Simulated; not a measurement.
Write the native input for the program that does the following.

- Task: relaxation of the atoms
- Functional: PBE
- Potentials or basis: built-in PAW
- Cutoff: 420 eV (not typed: the program's choice for these potentials)
- k mesh: 5 × 5 × 3
- Occupations: fermi-dirac, width 0.05 eV
- Spin: no spin polarisation

Ta2O5:

```
Ta O
1.0
     3.84141    0.00000    0.00000
     0.00000    3.86272    0.00000
    -1.81894    0.00000    6.79012
Ta O
2 5
Cartesian
  0.9667 0.0000 1.4170
  1.0558 0.0000 5.3731
  1.0112 0.0000 3.3951
  2.8771 0.0000 0.8785
  -0.8547 0.0000 5.9116
  0.9311 1.9314 1.3694
  1.0914 1.9314 5.4207
```

The cell comes from a database or a generator and needn't be the stable form of this composition.

The cell isn't the ideal one: strained by +4 %.

These files were run (other wordings do the same):

input.yaml

```yaml
crystal:
  lattice:
    - [3.8414080139, 0.0, 0.0]
    - [0.0, 3.86271575, 0.0]
    - [-1.8189421445, 0.0, 6.7901177969]
  atoms:
    - { symbol: Ta, position: [0.35046927, 0.0, 0.20868547] }
    - { symbol: Ta, position: [0.64953073, 0.0, 0.79131453] }
    - { symbol: O, position: [0.5, 0.0, 0.5] }
    - { symbol: O, position: [0.81023943, 0.0, 0.12937875] }
    - { symbol: O, position: [0.18976057, 0.0, 0.87062125] }
    - { symbol: O, position: [0.3378757, 0.5, 0.20167071] }
    - { symbol: O, position: [0.6621243, 0.5, 0.79832929] }
hamiltonian:
  xc: pbe
  pseudopotentials: { kind: paw }
kpoints:
  mp_grid: { grid: [5, 5, 3] }
scf:
  occupations: { method: fermi_dirac, width: 0.05 }
output:
  forces: true
  stress: true
  eigenvalues: true
relax:
  f_tol: 0.01
  max_steps: 40
```

Potentials or basis: built-in PAW.

Run with:

```console
$ dft run input.yaml --threads 4 --pin off --max-ram 11264MiB --backend cpu --events-out ev --progress --plain --runs-dir out
```

Results of the run:

```yaml
Energy_gained_by_relaxing: 7.3 meV/atom
Ionic_steps: 8
Pressure_after_relaxing: -3.3 GPa
Band_gap_on_the_k_mesh: 2.41 eV, indirect (least direct gap 3.10 eV)
```

Caveat: odd divisions of the mesh miss points on the zone boundary, where band edges often lie, so the gap on the mesh can be too wide; the pressure holds a Pulay correction of +0.6 GPa for the finite cutoff; spin-orbit coupling is left out, which moves the levels of the heavy elements; the thresholds are loose for stress.

Wall time 8 s on 4 threads of Arm Neoverse V2, on a shared host, peak memory 0.44 GiB.
